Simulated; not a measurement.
## ZrHg₃: energy from the work of forces and stress

```
Zr Hg
1.0
     4.36520    0.00000    0.00000
     0.00000    4.36520    0.00000
     0.00000    0.00000    4.36520
Zr Hg
1 3
Direct
  0.00000 0.00000 0.00000
  0.00000 0.50000 0.50000
  0.50000 0.00000 0.50000
  0.50000 0.50000 0.00000
```

Theory: DFT PBE, scalar-relativistic, plane waves, PAW.

Cutoff 420 eV; k points 10×10×10 on the computed 4-atom cell (Γ-centred); Gaussian smearing, width 0.10 eV; no spin polarisation.

At the start the stress (GPa, compression positive, xx yy zz yz xz xy) is 5.41 5.41 5.41 0.00 0.00 0.00 and all forces are under 0.005 eV/Å. Each variant moves atoms by u and then strains the cell by ε, so an atom ends at (r + u)(1 + ε); shears are tensor components, each standing twice in ε. The starting volume is 83.18 Å³.

Variant 1: strain (xx yy zz yz xz xy, %) -1.72 -1.72 -1.72 0.00 0.00 0.00. There the stress is 12.05 12.05 12.05 0.00 0.00 0.00 GPa.

Variant 2: strain (xx yy zz yz xz xy, %) 2.40 2.40 2.40 0.00 0.00 0.00. There the stress is -1.22 -1.22 -1.22 0.00 0.00 0.00 GPa.

Variant 3: strain (xx yy zz yz xz xy, %) -0.75 -0.97 -2.36 0.00 0.24 0.00, moves (Å) Zr1 (0.000, 0.005, 0.000); Hg2 (0.000, 0.045, 0.000); Hg3 (0.000, -0.038, 0.000); Hg4 (0.000, -0.012, 0.000). There the stress is 10.63 10.59 10.60 0.00 -0.31 0.00 GPa and the forces (eV/Å) are Zr1 (0.00, 0.11, 0.00); Hg2 (0.00, -0.30, 0.00); Hg3 (0.00, 0.29, 0.00); Hg4 (0.00, -0.10, 0.00).

Variant 4: strain (xx yy zz yz xz xy, %) -2.67 -2.67 -5.67 0.00 0.00 0.00, moves (Å) Hg2 (0.000, 0.000, -0.141); Hg3 (0.000, 0.000, 0.141). There the stress is 22.80 22.80 23.57 0.00 0.00 0.00 GPa and the forces (eV/Å) are Zr1 (0.00, 0.00, 0.00); Hg2 (0.00, 0.00, 0.76); Hg3 (0.00, 0.00, -0.76); Hg4 (0.00, 0.00, 0.00).

**Question.** Estimate each change of free energy from forces and stresses by the trapezoid rule along the path (r + tu)(1 + tε), t from 0 to 1, and compare with the computed change.

**Answer.** The derivative of the energy along the path is −F·u(1 + tε) for the atoms and −V σ(1 + tε)⁻¹ : ε for the cell, with F, σ and V taken at t (σ positive in compression; 1 eV/Å³ = 160.2 GPa). Averaging t = 0 and t = 1 gives, in meV per atom:
```csv
variant,work on atoms,work on cell,sum,computed
1,0.0,57.1,57.1,56.4
2,0.0,-19.3,-19.3,-17.7
3,2.8,41.9,44.7,44.0
4,25.2,193.6,218.8,203.4
```

The rule is exact for a quadratic energy surface and overshoots a term ct³ by c/2, so the difference between the last two columns measures the net anharmonic part along the path (terms of opposite sign can cancel, and the finite basis adds a little): 1 to 9 % here.

Spin–orbit coupling is left out, which can shift energies with elements as heavy as these.

Time and hardware: 5 timed runs behind this (PBE single point; inputs of 4 atoms) needed 12 to 98 s of wall time each (median 16 s), on one thread (processor not recorded). The program was a development build.
